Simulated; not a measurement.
# BeSe (F-43m): further runs

Aim: see how the results for BeSe move with the level of theory and the settings. Levels: PBE0, PBEsol0, B3LYP, HSE06, HSE03. Tasks: band structure.

All numbers are computed with an electronic-structure code; they aren't measurements. Logs are shortened: lines on timing, memory, paths and dates and some standing lists are left out, and cuts for length are marked.

## (1) The structure

It takes space group F-43m (No. 216, cubic). Conventional cell: a = 5.070 Å, b = 5.070 Å, c = 5.070 Å, α = 90.00°, β = 90.00°, γ = 90.00°. Around Se (site symmetry -43m) lie 4 Be at 2.20 Å. Be (site symmetry -43m) has 4 Se at 2.20 Å as nearest neighbours.

## (2) Band structure, PBE0

File input:

```
crystal:
  lattice:
    - [0.0, 2.535, 2.535]
    - [2.535, 0.0, 2.535]
    - [2.535, 2.535, 0.0]
  atoms:
    - { symbol: Se, position: [0.75, 0.75, 0.75] }
    - { symbol: Be, position: [0.0, 0.0, 0.0] }
hamiltonian:
  xc: pbe0
  pseudopotentials: { kind: paw }
kpoints:
  mp_grid: { grid: [5, 5, 5] }
  band_path:
    path:
      - [[0.0, 0.0, 0.0], [0.5, 0.0, 0.5], [0.5, 0.25, 0.75], [0.375, 0.375, 0.75], [0.0, 0.0, 0.0], [0.5, 0.5, 0.5], [0.625, 0.25, 0.625], [0.5, 0.25, 0.75], [0.5, 0.5, 0.5], [0.375, 0.375, 0.75]]
      - [[0.625, 0.25, 0.625], [0.5, 0.0, 0.5]]
    npoints: 4
scf:
  occupations: { method: fermi_dirac, width: 0.05 }
  n_extra_bands: 6
output:
  forces: true
  stress: true
  eigenvalues: true
  fatbands: false
  write_density: true
  write_potential: true
  elf: true
  volumetric_format: npy
```

Potentials or basis: built-in PAW.

Standard output:

```text
[... 2 lines left out ...]
scf.n_extra_bands = 6 over 9 filled bands (N_el = 18.0): the run solves 15 bands
GPUs: using 1 of 1 available (devices: 1).
Engine: dft, x86_64-unknown-linux-gnu
Pseudopotentials: kind: paw
Pseudopotential: Se, paw, valence charge 16, recommended cutoff 420 eV (normal), Se.paw
Pseudopotential: Be, paw, valence charge 2, recommended cutoff 420 eV (normal), Be.paw
Functional definition: PBE0
  parameter a = 0.25
  parameter kappa = 0.804
  parameter beta = 0.06672455060314922
  exchange = (1 - a)*pbe_x(kappa = kappa, mu = beta*pi^2/3) + a*exact_x
  correlation = pbe_c(beta = beta)
device memory: the entry about to start is reckoned to put 0.4 GiB on a device that reports 33.1 GiB free (of which the cap on the GPU budget leaves the run 18.0 GiB)
GPU FFT provider: cuFFT
GPU libraries: cuBLAS 13.8.2, cuFFT 12.4.0, cuSOLVER 12.3.4
Crystal: 2 atoms, lattice volume = 32.581 Å³
Basis set: ecut = 420 eV, 609 PW (Γ), exchange–correlation on 48×48×48 points (8 copies of the dense FFT grid, shifted against one another)
Bands: 15, of which v1, the nominal top of the filled ones, is band 9 counted from 1 (8 counted from 0)
Symmetry: 24 space group operations
Space group: F-43m (ITA 216), of the structure as read, at distance tolerance 3.2e-5 Å
k-points: 10 of 125 (time reversal used)
Non-local potential: Se, projectors of the file, l = 0: 2, l = 1: 2, l = 2: 3, l = 3: 1
Non-local potential: Be, projectors of the file, l = 0: 2, l = 1: 2, l = 2: 1
PAW form: soft (Blöchl's): semilocal exchange-correlation on the pseudo side does not see the compensation charge
PAW frozen core: Se, regenerated for the run's functional, and the local potential with it (the file was generated under x = pbe(κ = 0.804, μ = 0.2195149727645171), c = pbe(β = 0.06672455060314922))
PAW frozen core: Be, regenerated for the run's functional, and the local potential with it (the file was generated under x = pbe(κ = 0.804, μ = 0.2195149727645171), c = pbe(β = 0.06672455060314922))
PAW one-centre angular grid: Se, 590 points (default); XC on 64 Gauss nodes
PAW one-centre angular grid: Be, 110 points (default); XC on 64 Gauss nodes
Initial density: superposition of atomic densities (neutral atoms: chi_scale 0, normalization atom), corrected by the library's trained network
Initial wavefunctions: pseudopotential atomic-orbital guess
GPU buffer pool allocated for 13824 grid points (all kernels)
GPU transforms: local potential and band sums: pruned to the plane-wave sphere, on 24×24×24
Functional: x = pbe(κ = 0.804, μ = 0.2195149727645171), c = pbe(β = 0.06672455060314922), warm-up for x = 0.75 pbe(κ = 0.804, μ = 0.2195149727645171) + 0.25 exact, c = pbe(β = 0.06672455060314922)
SCF iter   1: F=—  HF=-5563.384807 eV  |F-HF|=—  |Δ(HF+E_count)|=         —  Δρ=5.37e-4  dr2=4.71e-5  ethr=1.77e-3  ⟨swp⟩=2.0  Hψ=1011  notcnv=0
preconditioner: auto → none  [insulator: Δε(μ)=2.787 eV  Ē_g=14.311 eV  σ=0.050 eV  W_gap=1.00  n_scr=8 (ndim 8)  ℏωp=18.4 eV  f_vac=0.008  D(μ)=0.00/eV (n_scr^D=0)]
SCF iter   2: F=-5563.384808 eV  HF=-5563.384786 eV  |F-HF|=2.22e-5  |Δ(HF+E_count)|=   2.10e-5  Δρ=2.42e-4  dr2=9.79e-6  ethr=2.62e-7  ⟨swp⟩=3.9  Hψ=388  notcnv=0  defer=1
SCF 1 stopped early in 2 iterations: F = -5563.384808 eV  dr2 = 9.79e-6
device memory: the entry about to start is reckoned to put 1.0 GiB on a device that reports 32.5 GiB free (of which the cap on the GPU budget leaves the run 18.0 GiB)
GPU FFT provider: cuFFT
GPU libraries: cuBLAS 13.8.2, cuFFT 12.4.0, cuSOLVER 12.3.4
Initial density: handed on by an earlier stage of this run
Initial wavefunctions: those handed on with the density
GPU buffer pool allocated for 13824 grid points (all kernels)
GPU transforms: local potential and band sums: pruned to the plane-wave sphere, on 24×24×24
Functional: x = 0.75 pbe(κ = 0.804, μ = 0.2195149727645171) + 0.25 exact, c = pbe(β = 0.06672455060314922)
Exchange kernel: α = 0.2500, full range, Wigner–Seitz truncation, v(0) = 8840.8645 eV·Å³, q-mesh 5×5×5, nearest image of the exchange supercell L = 17.93 Å, pair-density grid 15×15×15, without the augmentation charges, whose exchange is taken in its separable form by FFT convolution over the k-point mesh (sized by the pseudopotential files, 20×20×20 at the most), smooth part of the exact exchange by density-matrix convolution in up to 1.22 GiB of GPU memory as planned if the GPU has room (build and FFT work areas not counted)
Frozen-core exchange: fock
[... 8 lines left out ...]
SCF 2 stopped early in 6 iterations: F = -5565.178430 eV  dr2 = 5.41e-7
hybrid outer 1: dexx = +3.979e-3 eV, tail = 4.65e-5 eV
GPU FFT provider: cuFFT
GPU libraries: cuBLAS 13.8.2, cuFFT 12.4.0, cuSOLVER 12.3.4
GPU buffer pool allocated for 13824 grid points (all kernels)
GPU transforms: local potential and band sums: pruned to the plane-wave sphere, on 24×24×24
[... 1 line left out ...]
Frozen-core exchange: fock
[... 2 lines left out ...]
SCF iter   2: F=—  HF=-5565.178585 eV  |F-HF|=—  |Δ(HF+E_count)|=   2.29e-7  Δρ=1.49e-5  dr2=6.27e-8  ethr=1.21e-9  ⟨swp⟩=4.0  Hψ=439  notcnv=0
SCF iter   3: F=—  HF=-5565.178585 eV  |F-HF|=—  |Δ(HF+E_count)|=   5.20e-9  Δρ=6.07e-6  dr2=2.61e-8  ethr=1.92e-10  ⟨swp⟩=2.5  Hψ=253  notcnv=0
SCF iter   4: F=-5565.178585 eV  HF=-5565.178585 eV  |F-HF|=5.28e-9  |Δ(HF+E_count)|=   1.61e-7  Δρ=5.36e-6  dr2=8.23e-9  ethr=2.30e-11  ⟨swp⟩=4.4  Hψ=525  notcnv=0
SCF 3 converged in 4 iterations: F = -5565.178585 eV  dr2 = 8.23e-9
  Residual-converged pass: ⟨swp⟩=2.0  Hψ=182  notcnv=0  max |occ|·‖R‖ = 2.2e-6 eV (tolerance 2.4e-6 eV)  dr2=8.23e-9  dr2_onsite=3.07e-10  max |Δocc| = 0.0e0
hybrid outer 2: dexx = +2.304e-7 eV, tail = 3.03e-8 eV, Δε = 2.02e-3 eV (about 1.32e-4 eV left of the loop's levels)
device memory: the entry about to start is reckoned to put 0.3 GiB on a device that reports 31.8 GiB free (of which the cap on the GPU budget leaves the run 18.0 GiB)
NSCF: frozen V_eff on 42 k-points, pencils in batches of 32, up to order 68
hybrid SCF converged: 2 outer / 10 inner (+2 warm-up), last move |dexx| = 2.30e-7 eV, tail = 3.03e-8 eV
Stability not checked: this state was not tested for a lower state beside it, because the functional holds exact exchange (a hybrid, or Hartree-Fock), whose exchange loop this test does not read (fock_operator; see scf.lower_state_search)
Free energy (F): -5565.178585 eV
Frozen-core exchange: fock
Harris-Foulkes:  -5565.178585 eV  (|F-HF|=5.28e-9)
Internal energy: -5565.178585 eV  (E = F + TS)
E sigma→0 (E₀):  -5565.178585 eV
Fermi energy:    8.787805 eV
--- Per-component energies (eV) ---
  E_band       = -432.624127
  E_kinetic    = 140.000604
  E_local      = -2480.520493  (includes V_loc(G=0)·N_el)
  E_nonlocal   = -592.493142
  E_hartree    = 1229.638659
  E_xc         = -96.203847
  E_vxc        = -92.921557  (∫ρ·V_xc dr)
  E_exx        = -78.762102  (= α·E_x^exact, valence–valence)
  E_paw        = -1920.018788  (= ΣΔE_a)
  E_vpaw       = 291.555320  (= ΣTr[D̂ρ^β])
  E_aug_tail   = -0.000584  (compensation charges beyond the density's cutoff)
  E_ewald      = -1765.714693
  E_core_change = -1.104200  (= ΣΔE_core)
  E_smearing   = -0.000000  (= −TS)
  E_closure    = 0.000000  (closes the sum)
  Σ components = -5565.178585   (vs F -5565.178585, Δ=9.09e-13)
--- Forces (eV/Å), atoms counted from 1 ---
  atom   1  Se    -0.00000000     0.00000000    -0.00000000
  atom   2  Be    -0.00000000     0.00000000    -0.00000000
  max |Σ_I F_I| component: 3.36e-16 eV/Å
--- Stress (GPa, compression-positive) ---
        4.132395      -0.000000      -0.000000
        0.000000       4.132395       0.000000
       -0.000000       0.000000       4.132395
  P = ⅓ Tr σ = 4.1324 GPa (41.324 kbar)
--- Band table (eV; the first three rows and the last of 10) ---
  k-point 0: bands = ["-43.8065", "-43.8065", "-43.8065", "-43.7988", "-43.7988", "-8.8469", "6.6356", "6.6356", "6.6356", "13.1370", "13.4249", "13.4249", "13.4249", "20.9051", "21.3722"]
  k-point 1: bands = ["-43.8062", "-43.8062", "-43.8062", "-43.7987", "-43.7987", "-8.3934", "3.7015", "6.1098", "6.1098", "13.0597", "14.2288", "14.2288", "16.3693", "19.8968", "19.8968"]
  k-point 2: bands = ["-43.8057", "-43.8057", "-43.8057", "-43.7985", "-43.7985", "-7.4221", "0.4985", "5.4756", "5.4756", "12.8867", "14.4770", "14.4770", "18.6120", "21.7307", "21.8939"]
  k-point 9: bands = ["-43.8059", "-43.8053", "-43.8047", "-43.7989", "-43.7982", "-6.7814", "1.2713", "2.5164", "3.6191", "13.8917", "14.9528", "15.8819", "19.2355", "20.4815", "22.8067"]
```

Run time: 33 s. Hardware: 1 × NVIDIA H100 80GB HBM3 with 2 threads of AMD EPYC 7R13 (Zen 3), shared host; peak memory 1.7 GiB.

What came out:

```yaml
Free_energy: -5565.1786 eV
Pressure: 4.1 GPa
Band_gap_on_the_k_mesh: 4.34 eV, indirect (least direct gap 6.50 eV)
Band_gap_along_the_path: 4.06 eV, indirect (least direct gap 6.50 eV)
```

Levels at the corners of the path, in eV from the valence-band top:
```
point  band 7  band 8  band 9  band 10  band 11  band 12
    Γ    0.00    0.00    0.00     6.50     6.79     6.79
    X   -5.91   -3.09   -3.09     4.06     5.80    14.45
    W   -5.12   -4.44   -3.83     7.88     9.21     9.29
    K   -5.42   -4.68   -2.58     5.31     8.73    12.11
    Γ    0.00    0.00    0.00     6.50     6.79     6.79
    L   -6.65   -1.24   -1.24     6.23     7.78     7.78
    U   -5.42   -4.68   -2.58     5.31     8.73    12.11
    W   -5.12   -4.44   -3.83     7.88     9.21     9.29
    L   -6.65   -1.24   -1.24     6.23     7.78     7.78
    K   -5.42   -4.68   -2.58     5.31     8.73    12.11
    U   -5.42   -4.68   -2.58     5.31     8.73    12.11
    X   -5.91   -3.09   -3.09     4.06     5.80    14.45
```

Caveat: the k mesh is coarse (spacing up to 0.43 Å⁻¹), so the values aren't converged, least of all with exact exchange; the k mesh misses the band edges, so the gap on the mesh is wider than the one along the path; the PAW data sets come from PBE, with cores solved anew for the run's functional, which leaves a small shift of forces and pressure; the thresholds are loose for stress.

## (3) Band structure, PBEsol0

Changes to input since step 2:

```diff
@@ -9,3 +9,3 @@
 hamiltonian:
-  xc: pbe0
+  xc: { exchange: pbesol, correlation: pbesol, exx: { coeff: 0.25 } }
   pseudopotentials: { kind: paw }
@@ -26,5 +26 @@
   fatbands: false
-  write_density: true
-  write_potential: true
-  elf: true
-  volumetric_format: npy
```

Potentials or basis: built-in PAW.

Run time: 33 s. Hardware: 1 × NVIDIA H100 80GB HBM3 with 2 threads of AMD EPYC 7R13 (Zen 3), shared host; peak memory 1.7 GiB.

It converged, with:

* Free energy: -5531.4597 eV
* Pressure: 2.5 GPa
* Band gap on the k mesh: 4.24 eV, indirect (least direct gap 6.38 eV)
* Band gap along the path: 3.95 eV, indirect (least direct gap 6.38 eV)

Levels at the corners of the path, in eV from the valence-band top:
| point | band 5 | band 6 | band 7 | band 8 | band 9 | band 10 | band 11 | band 12 | band 13 | band 14 |
| --- | --- | --- | --- | --- | --- | --- | --- | --- | --- | --- |
| Γ | -50.48 | -15.51 | 0.00 | 0.00 | 0.00 | 6.38 | 6.77 | 6.77 | 6.77 | 14.17 |
| X | -50.48 | -13.30 | -5.93 | -3.10 | -3.10 | 3.95 | 5.74 | 14.43 | 14.43 | 17.41 |
| W | -50.48 | -13.25 | -5.12 | -4.47 | -3.85 | 7.79 | 9.15 | 9.24 | 10.28 | 16.04 |
| K | -50.48 | -13.31 | -5.43 | -4.72 | -2.59 | 5.23 | 8.67 | 12.08 | 12.53 | 13.37 |
| Γ | -50.48 | -15.51 | 0.00 | 0.00 | 0.00 | 6.38 | 6.77 | 6.77 | 6.77 | 14.17 |
| L | -50.48 | -13.86 | -6.68 | -1.25 | -1.25 | 6.17 | 7.74 | 7.74 | 11.89 | 15.90 |
| U | -50.48 | -13.31 | -5.43 | -4.72 | -2.59 | 5.23 | 8.67 | 12.08 | 12.53 | 13.37 |
| W | -50.48 | -13.25 | -5.12 | -4.47 | -3.85 | 7.79 | 9.15 | 9.24 | 10.28 | 16.04 |
| L | -50.48 | -13.86 | -6.68 | -1.25 | -1.25 | 6.17 | 7.74 | 7.74 | 11.89 | 15.90 |
| K | -50.48 | -13.31 | -5.43 | -4.72 | -2.59 | 5.23 | 8.67 | 12.08 | 12.53 | 13.37 |
| U | -50.48 | -13.31 | -5.43 | -4.72 | -2.59 | 5.23 | 8.67 | 12.08 | 12.53 | 13.37 |
| X | -50.48 | -13.30 | -5.93 | -3.10 | -3.10 | 3.95 | 5.74 | 14.43 | 14.43 | 17.41 |

Caveat: the k mesh is coarse (spacing up to 0.43 Å⁻¹), so the values aren't converged, least of all with exact exchange; the k mesh misses the band edges, so the gap on the mesh is wider than the one along the path; the PAW data sets come from PBE, with cores solved anew for the run's functional, which leaves a small shift of forces and pressure; the thresholds are loose for stress.

## (4) Band structure, B3LYP

Changes to input since step 3:

```diff
@@ -9,3 +9,3 @@
 hamiltonian:
-  xc: { exchange: pbesol, correlation: pbesol, exx: { coeff: 0.25 } }
+  xc: b3lyp
   pseudopotentials: { kind: paw }
```

It took 46 s on 1 × NVIDIA H100 80GB HBM3 with 2 threads of AMD EPYC 7R13 (Zen 3), shared host; peak memory 1.7 GiB.

The run converged. Its results:

* Free energy: -5574.4974 eV
* Pressure: 6.8 GPa
* Band gap on the k mesh: 4.30 eV, indirect (least direct gap 6.33 eV)
* Band gap along the path: 4.04 eV, indirect (least direct gap 6.33 eV)

Levels at the corners of the path, in eV from the valence-band top:
| point | band 6 | band 7 | band 8 | band 9 | band 10 | band 11 | band 12 | band 13 |
| --- | --- | --- | --- | --- | --- | --- | --- | --- |
| Γ | -15.17 | 0.00 | 0.00 | 0.00 | 6.33 | 6.55 | 6.55 | 6.55 |
| X | -13.08 | -5.68 | -2.97 | -2.97 | 4.04 | 5.69 | 13.99 | 13.99 |
| W | -13.03 | -4.92 | -4.25 | -3.66 | 7.79 | 9.02 | 9.02 | 9.99 |
| K | -13.09 | -5.20 | -4.48 | -2.48 | 5.24 | 8.55 | 11.75 | 12.23 |
| Γ | -15.17 | 0.00 | 0.00 | 0.00 | 6.33 | 6.55 | 6.55 | 6.55 |
| L | -13.62 | -6.38 | -1.20 | -1.20 | 6.04 | 7.58 | 7.58 | 11.98 |
| U | -13.09 | -5.20 | -4.48 | -2.48 | 5.24 | 8.55 | 11.75 | 12.23 |
| W | -13.03 | -4.92 | -4.25 | -3.66 | 7.79 | 9.02 | 9.02 | 9.99 |
| L | -13.62 | -6.38 | -1.20 | -1.20 | 6.04 | 7.58 | 7.58 | 11.98 |
| K | -13.09 | -5.20 | -4.48 | -2.48 | 5.24 | 8.55 | 11.75 | 12.23 |
| U | -13.09 | -5.20 | -4.48 | -2.48 | 5.24 | 8.55 | 11.75 | 12.23 |
| X | -13.08 | -5.68 | -2.97 | -2.97 | 4.04 | 5.69 | 13.99 | 13.99 |

Caveat: the k mesh is coarse (spacing up to 0.43 Å⁻¹), so the values aren't converged, least of all with exact exchange; the k mesh misses the band edges, so the gap on the mesh is wider than the one along the path; the PAW data sets come from PBE, with cores solved anew for the run's functional, which leaves a small shift of forces and pressure; the thresholds are loose for stress.

## (5) Band structure, HSE06

Changes to input since step 4:

```diff
@@ -9,3 +9,3 @@
 hamiltonian:
-  xc: b3lyp
+  xc: hse06
   pseudopotentials: { kind: paw }
@@ -26 +26,5 @@
   fatbands: false
+  write_density: true
+  write_potential: true
+  elf: true
+  volumetric_format: npy
```

Run time: 24 s. Hardware: 1 × NVIDIA H100 80GB HBM3 with 2 threads of AMD EPYC 7R13 (Zen 3), shared host; peak memory 1.7 GiB.

Results (log left out):

| Property | Result |
| --- | --- |
| Free energy | -5565.1972 eV |
| Pressure | 4.1 GPa |
| Band gap on the k mesh | 3.65 eV, indirect (least direct gap 5.81 eV) |
| Band gap along the path | 3.37 eV, indirect (least direct gap 5.81 eV) |

Levels at the corners of the path, in eV from the valence-band top:
```tsv
point	band 6	band 7	band 8	band 9	band 10	band 11	band 12	band 13
Γ	-15.41	0.00	0.00	0.00	5.81	6.07	6.07	6.07
X	-13.20	-5.85	-3.06	-3.06	3.37	5.08	13.69	13.69
W	-13.15	-5.06	-4.38	-3.77	7.16	8.48	8.55	9.54
K	-13.22	-5.35	-4.62	-2.55	4.61	8.00	11.35	11.83
Γ	-15.41	0.00	0.00	0.00	5.81	6.07	6.07	6.07
L	-13.77	-6.57	-1.23	-1.23	5.52	7.06	7.06	11.31
U	-13.22	-5.35	-4.62	-2.55	4.61	8.00	11.35	11.83
W	-13.15	-5.06	-4.38	-3.77	7.16	8.48	8.55	9.54
L	-13.77	-6.57	-1.23	-1.23	5.52	7.06	7.06	11.31
K	-13.22	-5.35	-4.62	-2.55	4.61	8.00	11.35	11.83
U	-13.22	-5.35	-4.62	-2.55	4.61	8.00	11.35	11.83
X	-13.20	-5.85	-3.06	-3.06	3.37	5.08	13.69	13.69
```

Caveat: the k mesh is coarse (spacing up to 0.43 Å⁻¹), so the values aren't converged, least of all with exact exchange; the k mesh misses the band edges, so the gap on the mesh is wider than the one along the path; the PAW data sets come from PBE, with cores solved anew for the run's functional, which leaves a small shift of forces and pressure; the thresholds are loose for stress.

## (6) Band structure, HSE03

Changes to input since step 5:

```diff
@@ -9,3 +9,3 @@
 hamiltonian:
-  xc: hse06
+  xc: { exchange: pbe, correlation: pbe, exx: { coeff: 0.25, omega: 0.3 } }
   pseudopotentials: { kind: paw }
@@ -26,5 +26 @@
   fatbands: false
-  write_density: true
-  write_potential: true
-  elf: true
-  volumetric_format: npy
```

Potentials or basis: built-in PAW.

Run time: 45 s. Hardware: 1 × NVIDIA H100 80GB HBM3 with 2 threads of AMD EPYC 7R13 (Zen 3), shared host; peak memory 1.7 GiB.

It converged, with:

```
Free energy             : -5565.1541 eV
Pressure                : 4.3 GPa
Band gap on the k mesh  : 3.46 eV, indirect (least direct gap 5.61 eV)
Band gap along the path : 3.18 eV, indirect (least direct gap 5.61 eV)
```

Levels at the corners of the path, in eV from the valence-band top:
```tsv
point	band 7	band 8	band 9	band 10	band 11	band 12
Γ	0.00	0.00	0.00	5.61	5.86	5.86
X	-5.77	-3.02	-3.02	3.18	4.88	13.43
W	-5.00	-4.33	-3.72	6.95	8.25	8.32
K	-5.28	-4.56	-2.52	4.41	7.77	11.10
Γ	0.00	0.00	0.00	5.61	5.86	5.86
L	-6.49	-1.22	-1.22	5.31	6.84	6.84
U	-5.28	-4.56	-2.52	4.41	7.77	11.10
W	-5.00	-4.33	-3.72	6.95	8.25	8.32
L	-6.49	-1.22	-1.22	5.31	6.84	6.84
K	-5.28	-4.56	-2.52	4.41	7.77	11.10
U	-5.28	-4.56	-2.52	4.41	7.77	11.10
X	-5.77	-3.02	-3.02	3.18	4.88	13.43
```

Caveat: the k mesh is coarse (spacing up to 0.43 Å⁻¹), so the values aren't converged, least of all with exact exchange; the k mesh misses the band edges, so the gap on the mesh is wider than the one along the path; the PAW data sets come from PBE, with cores solved anew for the run's functional, which leaves a small shift of forces and pressure; the thresholds are loose for stress.

## (7) Summary

| level | gap on the mesh (eV) | pressure (GPa) |
| --- | --- | --- |
| PBE0 | 4.34 | 4.1 |
| PBEsol0 | 4.24 | 2.5 |
| B3LYP | 4.30 | 6.8 |
| HSE06 | 3.65 | 4.1 |
| HSE03 | 3.46 | 4.3 |

Alike in all rows: task band structure; potentials or basis built-in PAW; no spin polarisation; cell as given; k mesh 5 × 5 × 5; cutoff (eV) 420; smearing fermi-dirac 0.05 eV; the mesh is coarse, so values aren't converged.

Caveats: all runs use coarse meshes; the k mesh misses the band edges, so the gap on the mesh is wider than the one along the path; the PAW data sets come from PBE, with cores solved anew for the run's functional, which leaves a small shift of forces and pressure; the thresholds are loose for stress.

Total energies depend on the potentials used, so only differences within one code and one set of settings carry meaning.
